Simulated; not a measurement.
**How stiff is this cell of LiTaO₃?**

Cell: a structure deposited in the COD, ions relaxed with PBE at fixed cell.

```xyz
10
Lattice="2.5766 1.4876 4.5935 -2.5766 1.4876 4.5935 0.0000 -2.9753 4.5935" Properties=species:S:1:pos:R:3 pbc="T T T"
Li    0.0000    0.0000    3.9570
Li    0.0000    0.0000   10.8473
Ta    0.0000    0.0000    0.0708
Ta    0.0000    0.0000    6.9611
O    -0.6522   -1.4417    5.6194
O     1.5746    0.1560    5.6194
O    -0.9224    1.2857    5.6194
O    -1.6542   -0.2020    7.9161
O     0.6522    1.5336    7.9161
O     1.0020   -1.3316    7.9161
```

Atom numbers follow the list; atoms alike are taken as one site, whose name carries the number of the first.

All values are calculated (DFT, PBE, plane waves and PAW, scalar-relativistic, 420 eV cutoff, Γ-centred 7×7×7 k-points, Fermi–Dirac smearing 0.02 eV), not measured.

The cell is stretched along z (the third Cartesian axis of the run's cell), x and y held, and the ions relax again each time. Tension counts as positive.

```
strain along z (%)  stress along z (GPa)  stress along x (GPa)  gap on the k-mesh (eV)
                -3                 -12.5                  -5.9                    4.01
                -2                  -9.6                  -4.8                    3.98
                -1                  -6.7                  -3.9                    3.93
                 0                  -3.9                  -3.0                    3.87
                +1                  -1.2                  -2.1                    3.82
                +2                   1.4                  -1.3                    3.81
                +3                     ?                     ?                       ?
```

(1) Estimate the row at +3 % from the others.

Results:

(1) stress along z (GPa): 3.9; stress along x (GPa): -0.6; gap on the k-mesh (eV): 3.79. Worked: parabolas through the other 6 rows give 4.0 and -0.6 GPa at +3 %. Their slopes at zero strain are 276 GPa (the stiffness along z) and 88 GPa (the coupling of z to x). They hold at this cell, where the calculated pressure is 3.3 GPa. The gap closes by 55 meV per per cent of stretch between the rows next to zero strain; the parabola gives 3.76 eV for the withheld row.

PBE gaps are too small, by a third to a half in many semiconductors; their changes with strain are better.

All values belong to this cell and structure model.

Time and hardware: 7 timed runs behind this (inputs of 10 atoms) needed 7.5 to 16 s of wall time each (median 12 s), on 4 threads of Intel Xeon 6975P-C (Granite Rapids). Launch command: `dft run input.yaml --threads 4 --pin off --max-ram 8192MiB --backend cpu --events-out ev --progress --plain --runs-dir out`. The hosts were shared with other jobs. The program was a development build.
